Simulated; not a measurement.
**CaGaSiH under changes of volume**

One of the cells (17.259 Å³/atom); the others are scaled copies at fixed shape and fractional positions:

```
Ga Ca Si H
1.0
     4.09110    0.00000    0.00000
    -2.04555    3.54300    0.00000
     0.00000    0.00000    4.76280
Ga Ca Si H
1 1 1 1
Direct
  0.00000 0.00000 0.55680
  0.33333 0.66667 0.00000
  0.66667 0.33333 0.43370
  0.00000 0.00000 0.92500
```

```yaml
Program: an electronic-structure code
Functional: PBE
Potentials_or_basis: built-in PAW
Cutoff: "420 eV (not typed: the program's choice for these potentials)"
k_mesh: 8 × 8 × 6
Occupations: fermi-dirac, width 0.05 eV
Spin: no spin polarisation
```

```tsv
volume (Å³/atom)	energy over the lowest point (meV/atom)	pressure (GPa)	gap on the mesh (eV)	largest force (eV/Å)
16.223	?	?	?	?
16.569	6.25	2.9	0.22	0.131
16.914	1.63	1.4	0.24	0.080
17.259	0.00	0.1	0.26	0.032
17.604	1.06	-1.1	0.28	0.020
17.949	4.53	-2.1	0.30	0.053
18.294	10.20	-3.1	0.32	0.090
```

**Question.** What does the run at 16.223 Å³/atom give?

**Answer.** Energy over the lowest point 14.18 meV/atom; pressure 4.5 GPa; gap on the mesh 0.19 eV; largest force 0.187 eV/Å.

Worked out: A Birch-Murnaghan fit of order 3 (a polynomial in V^(-2/3)) to the other rows has its minimum at 17.29 Å³/atom with B0 = V·E''(V) = 62 GPa and B' = 4.2 at fixed shape and positions, which overstates the stiffness. It gives 14.21 meV/atom at 16.223 Å³/atom, against the run's 14.18, and -dE/dV = 4.5 GPa, against 4.5. A straight line through the other rows of the gap, of slope 1.01 eV per unit of ln V, extrapolates to 0.20 eV, against the run's 0.19.

Energies are extrapolated to zero smearing.

A mesh can miss the band edges. Spin-orbit coupling on Ga is left out.

Run times: 7 timed runs behind this (PBE single point; inputs of 4 atoms) needed 2.4 to 2.9 s of wall time each (median 2.5 s), on 2 threads of Arm Neoverse V2. Launch command: `dft run input.yaml --threads 2 --pin off --max-ram 5120MiB --backend cpu --events-out ev --progress --plain --runs-dir out`. The hosts were shared, and the program was a development build.
